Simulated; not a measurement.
# Mg: response to a displaced atom

Aim: deform Mg (atom 1 (Mg) moved by (0.085, 0.085, 0.000) Å) and compute stress, forces and field gradients with LAPW, PAW and all-electron datasets made for the crystal.

Program: an electronic-structure code. Level of theory: DFT r²SCAN, scalar-relativistic. These are calculated values, not measurements.

1 further run of the same task is left out (it didn't finish).

## 1. The system as given

The structure is hexagonal, space group P6_3/mmc (No. 194). Conventional cell: a = 3.172 Å, b = 3.172 Å, c = 5.141 Å, α = 90.00°, β = 90.00°, γ = 120.00°. Mg (site symmetry -6m2) is surrounded by 12 Mg at 3.16 to 3.17 Å.

Coordinates:

```
CELL_PARAMETERS angstrom
3.17202 0.00000 0.00000
-1.58601 2.74705 0.00000
0.00000 0.00000 5.14120
ATOMIC_POSITIONS crystal
Mg 0.33333 0.66667 0.25000
Mg 0.66667 0.33333 0.75000
```

Atoms are numbered in the order of the input: Mg1, Mg2.

## 2. The deformed structure

Space group P6_3/mmc before, P2_1/m after.

## 3. All-electron LAPW

Input file input.yaml:

```yaml
crystal:
  lattice:
    - [3.1720232863, 0.0, 0.0]
    - [-1.5860116431, 2.7470527473, 0.0]
    - [0.0, 0.0, 5.1412049]
  atoms:
    - { symbol: Mg, position: [0.3755281378, 0.6975554074, 0.25] }
    - { symbol: Mg, position: [0.6666666667, 0.3333333333, 0.75] }
kpoints:
  mp_grid: { grid: [15, 15, 8] }
scf:
  occupations: { method: fermi_dirac, width: 0.08 }
hamiltonian:
  xc: r2scan
  pseudopotentials: { kind: all_electron, lapw: { basis_error: 0.00025 } }
output:
  forces: true
  stress: true
  eigenvalues: true
```

What it wrote, shortened:

```text
LAPW: plane waves up to 6.059 Å⁻¹, error target 2.5e-4 eV per atom; small_component_spin mean_spin; Mg in spheres of 1.554 Å, 10 of its electrons in bands, Dirac shells []
[...]
Pseudopotentials: kind: all_electron
Pseudopotential: Mg, LAPW, valence charge 10, Koelling and Harmon's equation, gaussian nucleus
Functional definition: r2SCAN
[...]
Crystal: 2 atoms, lattice volume = 44.799 Å³
Basis set: ecut = 139.8666507778306 eV, 159 PW (Γ), exchange–correlation at level 3
Bands: 14, of which v1, the nominal top of the filled ones, is band 10 counted from 1 (9 counted from 0)
Symmetry: 4 space group operations
Space group: P21/m (ITA 11), of the structure as read, at distance tolerance 3.6e-5 Å
k-points: 565 of 1800
[...]
SCF iter   1: F=—  HF=-10908.030553 eV  |F-HF|=—  |Δ(HF+E_count)|=         —  Δρ=8.76e-3  dr2=2.84e-2  dr2_τ=2.33e-3  ethr=1.41e-4  ⟨swp⟩=3.1  Hψ=59672  notcnv=0
[...]
the basis was enlarged: its passes take 1.4 MiB over the memory plan, 1 of 1 planned eigensolver slots
[...]
SCF iter   6: F=-10908.153739 eV  HF=-10908.153739 eV  |F-HF|=2.21e-7  |Δ(HF+E_count)|=   2.51e-6  Δρ=4.06e-6  dr2=1.07e-8  dr2_τ=2.76e-10  ethr=1.01e-9  ⟨swp⟩=3.0  Hψ=22956  notcnv=0
[...]
SCF converged after 6 iterations
Free energy (F): -10908.153739 eV
[...]
E sigma→0 (E₀):  -10908.146058 eV
Entropy (-TS):   -0.015362 eV (-7.681 meV/atom)
Fermi energy:    5.605296 eV
[...]
--- Forces (eV/Å), atoms counted from 1 ---
  atom   1  Mg    -0.05651780    -0.06884819     0.00000000
  atom   2  Mg     0.05651780     0.06884819     0.00000000
[...]
--- Stress (GPa, compression-positive) ---
        0.215355      -0.329770       0.000000
       -0.329770       0.848270       0.000000
        0.000000       0.000000      -0.096524
  P = ⅓ Tr σ = 0.3224 GPa (3.224 kbar)
--- Band table (eV; the first three rows and the last of 565) ---
  k-point 0: bands = ["-73.4792", "-73.4757", "-38.6073", "-38.5741", "-38.5734", "-38.5701", "-38.5692", "-38.5663", "-1.8971", "3.6671", "4.4307", "17.4092", "17.4737", "17.5864"]
[...]
```

Run time: 24 s. Hardware: 1 thread, shared host.

In short: pressure 0.32 GPa; no gap; largest force 0.089 eV/Å.

## 4. PAW with frozen cores

input.yaml, as its differences from that of step 3:

```diff
@@ -14,3 +14,3 @@
   xc: r2scan
-  pseudopotentials: { kind: all_electron, lapw: { basis_error: 0.00025 } }
+  pseudopotentials: { kind: paw }
 output:
@@ -19 +19,2 @@
   eigenvalues: true
+  efg: { contact_densities: true }
```

What it wrote, shortened:

```text
[...]
Pseudopotentials: kind: paw
Pseudopotential: Mg, paw, valence charge 10, recommended cutoff 500 eV (meta_gga)
[... 1 set-up line as earlier in the session ...]
[...]
Crystal: 2 atoms, lattice volume = 44.799 Å³
Basis set: ecut = 500 eV, 1105 PW (Γ), exchange–correlation on 96×96×160 points (64 copies of the dense FFT grid, shifted against one another)
Bands: 14, of which v1, the nominal top of the filled ones, is band 10 counted from 1 (9 counted from 0)
[... 2 set-up lines as earlier in the session ...]
k-points: 565 of 1800
[...]
SCF iter   1: F=—  HF=-3852.806621 eV  |F-HF|=—  |Δ(HF+E_count)|=         —  Δρ=7.50e-3  dr2=8.13e-3  dr2_τ=6.72e-4  ethr=1.77e-3  ⟨swp⟩=5.0  Hψ=42807  notcnv=0
[...]
--- Forces (eV/Å), atoms counted from 1 ---
  atom   1  Mg    -0.05650398    -0.06883946     0.00000000
  atom   2  Mg     0.05650398     0.06883946     0.00000000
[...]
--- Stress (GPa, compression-positive) ---
        0.232869      -0.329742       0.000000
       -0.329742       0.865777       0.000000
        0.000000       0.000000      -0.077815
  P = ⅓ Tr σ = 0.3403 GPa (3.403 kbar)
--- PAW observables at the nuclei: V_zz in 10²¹ V/m², potentials from the cell's mean, atoms counted from 1 ---
  atom   1  Mg V_zz =    -0.149547   η = 0.1652   by run symmetry: allowed
            electrostatic potential = -1099.668876 V   contact ρ = 7785.567799 e/Å³
  atom   2  Mg V_zz =    -0.149547   η = 0.1652   by run symmetry: allowed
            electrostatic potential = -1099.668876 V   contact ρ = 7785.567799 e/Å³
--- Band table (eV; the first three rows and the last of 565) ---
  k-point 0: bands = ["-73.0917", "-73.0882", "-38.2096", "-38.1758", "-38.1749", "-38.1717", "-38.1708", "-38.1678", "-1.6298", "3.9356", "4.6976", "17.6454", "17.7104", "17.8220"]
[...]
```

It took 18 s on 1 thread, shared host.

In short: pressure 0.34 GPa; no gap; largest force 0.089 eV/Å; Vzz Mg1 -0.15 (η = 0.17) (10²¹ V/m²).

## 5. All-electron PAW on datasets made for the crystal

input.yaml, as its differences from that of step 4:

```diff
@@ -14,3 +14,3 @@
   xc: r2scan
-  pseudopotentials: { kind: paw }
+  pseudopotentials: { kind: all_electron, datasets: crystal }
 output:
```

What it wrote, shortened:

```text
[...]
band count auto-derived: 15 (N_el = 20.0; filled up to band 10; 14 by the electrons, moments and atoms)
[...]
[... 1 set-up line as earlier in the session ...]
Pseudopotential: Mg, paw, valence charge 10, recommended cutoff 180 eV (normal), Koelling and Harmon's equation, gaussian nucleus
[... 1 set-up line as earlier in the session ...]
[...]
Crystal: 2 atoms, lattice volume = 44.799 Å³
Basis set: ecut = 180 eV, 251 PW (Γ), exchange–correlation on 60×60×90 points (27 copies of the dense FFT grid, shifted against one another)
Bands: 15, of which v1, the nominal top of the filled ones, is band 10 counted from 1 (9 counted from 0)
[... 2 set-up lines as earlier in the session ...]
k-points: 565 of 1800
[...]
--- Forces (eV/Å), atoms counted from 1 ---
  atom   1  Mg    -0.05650126    -0.06883938     0.00000000
  atom   2  Mg     0.05650126     0.06883938     0.00000000
[...]
--- Stress (GPa, compression-positive) ---
        0.213086      -0.330021       0.000000
       -0.330021       0.846476       0.000000
        0.000000       0.000000      -0.096945
  P = ⅓ Tr σ = 0.3209 GPa (3.209 kbar)
--- PAW observables at the nuclei: V_zz in 10²¹ V/m², potentials from the cell's mean, atoms counted from 1 ---
  atom   1  Mg V_zz =    -0.160616   η = 0.1340   by run symmetry: allowed
            electrostatic potential = -1099.183406 V   contact ρ = 7788.130592 e/Å³
  atom   2  Mg V_zz =    -0.160616   η = 0.1340   by run symmetry: allowed
            electrostatic potential = -1099.183406 V   contact ρ = 7788.130592 e/Å³
--- Band table (eV; the first three rows and the last of 565) ---
  k-point 0: bands = ["-73.4794", "-73.4758", "-38.6074", "-38.5742", "-38.5735", "-38.5702", "-38.5693", "-38.5665", "-1.8968", "3.6673", "4.4307", "17.4089", "17.4736"]
[...]
```

Wall time 48 s (1 thread, shared host).

This run gives: pressure 0.32 GPa; no gap; largest force 0.089 eV/Å; Vzz Mg1 -0.16 (η = 0.13) (10²¹ V/m²).

## 6. Stress and forces compared

Stress (GPa, compression positive):

| method | xx | yy | zz | yz | xz | xy |
| --- | --- | --- | --- | --- | --- | --- |
| LAPW | 0.22 | 0.85 | -0.10 | 0.00 | 0.00 | -0.33 |
| PAW | 0.23 | 0.87 | -0.08 | 0.00 | 0.00 | -0.33 |
| crystal datasets | 0.21 | 0.85 | -0.10 | 0.00 | 0.00 | -0.33 |

Forces (eV/Å):

| atom | LAPW x | LAPW y | LAPW z | PAW x | PAW y | PAW z | crystal datasets x | crystal datasets y | crystal datasets z |
| --- | --- | --- | --- | --- | --- | --- | --- | --- | --- |
| Mg1 | -0.057 | -0.069 | 0.000 | -0.057 | -0.069 | 0.000 | -0.057 | -0.069 | 0.000 |
| Mg2 | 0.057 | 0.069 | 0.000 | 0.057 | 0.069 | 0.000 | 0.057 | 0.069 | 0.000 |

| method | pressure (GPa) | largest force (eV/Å) | Vzz Mg1 (10²¹ V/m²) | SCF cycles, all passes | time |
| --- | --- | --- | --- | --- | --- |
| LAPW | 0.32 | 0.089 | – | 6 | 24 s |
| PAW | 0.34 | 0.089 | -0.15 | 6 | 18 s |
| crystal datasets | 0.32 | 0.089 | -0.16 | 10 | 48 s |

## 7. Summary of results

| quantity | value |
| --- | --- |
| pressure | LAPW 0.32, PAW 0.34, crystal datasets 0.32 GPa |
| largest shear or deviatoric stress (LAPW) | 0.53 GPa |
| force on Mg1 along the move | -0.089 eV/Å |

In words: Mg1 feels a force against its move; no run of the undisplaced cell is shown, so any force that was there before is in it. No run of the undeformed cell stands beside it, so the pressure holds what the given cell had before the change. PAW: stress within 0.02 GPa of LAPW, forces within 1 meV/Å. Crystal datasets: stress within 0.01 GPa of LAPW, forces within 1 meV/Å.
